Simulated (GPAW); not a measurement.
Runs of GPAW 26.7.0 on TaSeS. Symmetry: P3m1, No. 156, trigonal system. Conventional cell: a = 3.433 Å, b = 3.433 Å, c = 6.400 Å, α = 90.00°, β = 90.00°, γ = 120.00°. Around Ta (site symmetry 3m) lie 3 S at 2.49 Å and 3 Se at 2.62 Å. Se (site symmetry 3m) has 3 Ta at 2.62 Å as nearest neighbours. Around S (site symmetry 3m) lie 3 Ta at 2.49 Å. The cell comes from a database or a generator and needn't be the stable form of this composition.

| task | level | potentials or basis | U | cell | k mesh | cutoff (eV) | maxiter | optimizer | fmax | max steps | convergence | gap on the mesh (eV) | pressure (GPa) | largest force (eV/Å) |
| --- | --- | --- | --- | --- | --- | --- | --- | --- | --- | --- | --- | --- | --- | --- |
| relaxation of cell and atoms | PBEsol+D3(BJ)+ATM | PAW data sets generated in the run's folder for this functional, pw | - | relaxed | 8 × 8 × 4 | 600 | 150 | BFGS | 0.02 eV/Å | 60 | density=1e-05 forces=0.0001 | none | 0.0 | 0.02 |
| band structure | PBEsol+U | PAW data sets generated in the run's folder for this functional, pw | Ta d U = 3 eV | as given | 9 × 9 × 4 | 600 | 150 | - | - | - | - | - | -1.9 | (a) |
| band structure | PBEsol+U | PAW data sets generated in the run's folder for this functional, pw | Ta d U = 8 eV | as given | 9 × 9 × 4 | 600 | 150 | - | - | - | - | - | (b) | 0.23 |
| band structure | PBEsol+U | PAW data sets generated in the run's folder for this functional, pw | Ta d U = 2 eV | as given | 9 × 9 × 4 | 600 | 150 | - | - | - | - | - | -2.7 | 0.31 |
| band structure | PBEsol+U | PAW data sets generated in the run's folder for this functional, pw | Ta d U = 6 eV | as given | 9 × 9 × 4 | 600 | 150 | - | - | - | - | - | 0.8 | (c) |
| band structure | PBEsol+U | PAW data sets generated in the run's folder for this functional, pw | Ta d U = 1 eV | as given | 9 × 9 × 4 | 600 | 150 | - | - | - | - | - | -3.5 | 0.35 |
| single point | LDA | the program's PAW data sets (release 1.2.1) made for this functional, pw | - | as given | 7 × 7 × 4 | 450 | 120 | - | - | - | default | none | -7.1 | 0.61 |

Alike in all rows: no spin polarisation; smearing fermi-dirac 0.05 eV.

Question: Fill in the values left out.

Answer: (a) 0.26; (b) 2.8; (c) 0.18.

Caveats: this functional lacks dispersion, which binds the layers, so the pressure and a relaxed spacing across them are unreliable (some runs); U without spin polarisation on a metal has little footing (some runs); the real-space grid changes only in steps as the cell moves (some runs); the cutoff is short for stress and forces, so pressures can be off by a GPa or more (some runs).

A k mesh can miss the band edges, and the runs leave out spin-orbit coupling on Se, Ta.

A gap of «none» marks a metal or a gap under the smearing width.

Not every run made on this cell is shown here.

Run times: 7 timed runs behind this (inputs of 3 atoms) took 20 s to 5.3 min of wall time each (median 1.9 min), on one thread of Arm Neoverse V1 or Arm Neoverse V2. For example: LDA single point, 20 s; PBEsol+U band structure (5 runs), 1.8 to 2.1 min each. The times give a sense of scale, and aren't a controlled comparison. The hosts were shared with other jobs, which can slow a run.
